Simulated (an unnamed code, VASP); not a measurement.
## InP in VASP and in the unnamed code

```
In P
1.0
     0.00000    2.93050    2.93050
     2.93050    0.00000    2.93050
     2.93050    2.93050    0.00000
In P
1 1
Direct
  0.00000 0.00000 0.00000
  0.22441 0.27559 0.27559
```

Alike in both runs: task single point; functional PBE; k mesh 10 × 10 × 10; occupations gaussian, width 0.05 eV; no spin polarisation.

```csv
,VASP,unnamed code
version,VASP 6.6.1,unnamed code
potentials or method,"VASP PAW PBE potentials, release 64 (In_d, P)","scalar-relativistic, plane waves, PAW"
plane-wave cutoff (eV),520,500
valence electrons in the cell,18,18
```

VASP gave:

```
gap on the k mesh at the Fermi level (eV)       : 0.50
pressure (GPa)                                  : 3.8
largest component of the traceless stress (GPa) : 4.17
rms of the force components (eV/Å)              : 0.697
```

Question: Estimate the unnamed code's values.

Answer: gap on the k mesh at the Fermi level (eV): 0.50; pressure (GPa): 3.9; largest component of the traceless stress (GPa): 4.22; rms of the force components (eV/Å): 0.703.

Atom by atom the forces differ by 0.006 eV/Å (rms over components).

Caveats: spin-orbit coupling is left out, which moves the levels of the heavy elements; forces of over 1 eV/Å show positions far from the minimum, so gaps and moduli don't describe the material at rest.

Run times:

- unnamed code: 32 s of wall time on 2 threads of an Arm Neoverse N1, started by `dft run input.yaml --threads 2 --pin off --max-ram 4096MiB --backend cpu --events-out ev --progress --plain --runs-dir out`.

Each time is that of a single run on a shared host, so it is rough. A run may also have computed things that aren't shown. The unnamed code was a development build. These times show the scale of the cost.
